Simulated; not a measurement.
# Zone-centre phonons of WO₃ at 15 GPa: input and output

Theory: DFT PBEsol, scalar-relativistic, plane waves, PAW.

Launched with:
```bash
dft run input.yaml --threads 1 --pin off --max-ram 3072MiB --backend cpu --events-out ev --progress --plain --runs-dir out
```

Input (bare energies are in eV):
```yaml
crystal:
  lattice:
    - [3.7318531574, 0.0, 0.0]
    - [0.0, 3.7318531574, 0.0]
    - [0.0, 0.0, 3.7318531574]
  atoms:
    - { symbol: W, position: [0.0, 0.0, 0.0] }
    - { symbol: O, position: [0.0, 0.0, 0.5] }
    - { symbol: O, position: [0.0, 0.5, 0.0] }
    - { symbol: O, position: [0.5, 0.0, 0.0] }
basis:
  ecutwfc: 420
kpoints:
  mp_grid: { grid: [10, 10, 10] }
hamiltonian:
  xc: pbesol
scf:
  occupations: { method: fixed }
output:
  eigenvalues: true
phonons:
  method: dfpt
  dielectric: true
  rigid_motions: translations
  eigenvectors: true
```

Results section of the output:
```
--- Phonons (Γ-DFPT): 3 representative perturbations + reference, on 312 of 1000 k-points (Σ response iterations 9) ---
  k mesh reduced under 2 symmetry operations, with k and −k counted as one. Each operation leaves every solved perturbation unchanged. A smaller set is not considered because the run solves the response ...
  ASR residual: 9.049e-4 → 0.000e0 eV/Å²; symmetrization residual: 3.953e-6 eV/Å²
  ASR residual per site (eV/Å²): 8.03e-4 9.05e-4 9.05e-4 9.05e-4
  Γ frequencies (cm⁻¹): -237.78 -237.78 -237.78 0.00 0.00 0.00 167.69 167.69 167.69 662.41 662.41 662.41
  ε∞ (high-frequency dielectric tensor):
        8.754024     0.000000    -0.000000
        0.000000     8.754024    -0.000000
       -0.000000    -0.000000     8.754024
  softest optical mode at Γ: -237.78 cm⁻¹; the repairs (sum rule, projections) moved no ω² at Γ by more than (4.02 cm⁻¹)²
  Born effective charges Z* (e; rows j = field, columns β = displacement):
    site 0:
        13.03578    0.00000    0.00000
         0.00000   13.03578    0.00000
        -0.00000    0.00000   13.03578
    site 1:
        -1.76903    0.00000    0.00000
        -0.00000   -1.76903    0.00000
        -0.00000    0.00000   -9.49772
    site 2:
        -1.76903    0.00000    0.00000
         0.00000   -9.49772    0.00000
         0.00000    0.00000   -1.76903
    site 3:
        -9.49772   -0.00000    0.00000
        -0.00000   -1.76903    0.00000
        -0.00000    0.00000   -1.76903
  Z* charge neutrality: 3.450e-3 e pre-enforcement
  solved inside a basis spanned on kpoints, on 12×12×12 k-points, its susceptibility summed on 16×16×16: ε∞ is read to err by 4.2e-2, Z* by 1.2e-1 e (field_mesh: kpoints solves on kpoints); Z* is corrected for ...
  optical modes at Γ without the LO–TO term, one row a degenerate level:
      ω (cm⁻¹) modes IR ((D/Å)²/amu)
       -237.78      3           255.0024
        167.69      3             0.0000
        662.41      3           226.2879
  optical modes at Γ + LO–TO along q̂ = [1.0000, 0.0000, 0.0000]:
      ω (cm⁻¹) modes IR ((D/Å)²/amu)
       -237.78      2           170.0016
        167.69      3             0.0000
        359.73      1            14.0165
        662.41      2           150.8586
       1002.46      1           146.4136
  optical modes at Γ + LO–TO along q̂ = [0.0000, 1.0000, 0.0000]:
      ω (cm⁻¹) modes IR ((D/Å)²/amu)
       -237.78      2           170.0016
        167.69      3             0.0000
        359.73      1            14.0165
        662.41      2           150.8586
       1002.46      1           146.4136
  optical modes at Γ + LO–TO along q̂ = [0.0000, 0.0000, 1.0000]:
      ω (cm⁻¹) modes IR ((D/Å)²/amu)
       -237.78      2           170.0016
        167.69      3             0.0000
        359.73      1            14.0165
        662.41      2           150.8586
       1002.46      1           146.4136
```

The run took 3 min on 1 thread of AMD EPYC 7R43 64-Core Processor (Zen 3), on a shared host, peak memory 1.4 GiB.

Spin–orbit coupling is left out, which matters for heavy elements. Other phases may be more stable at this pressure. The run warned that the force constants aren't converged on this k mesh, so the frequencies and all that is formed from them are rough. The bands were filled as in an insulator; under compression the gap may have closed between mesh points.

Negative frequencies stand for imaginary ones: the cell is unstable against these modes.

This form isn't the usual stable structure of the compound at low pressure.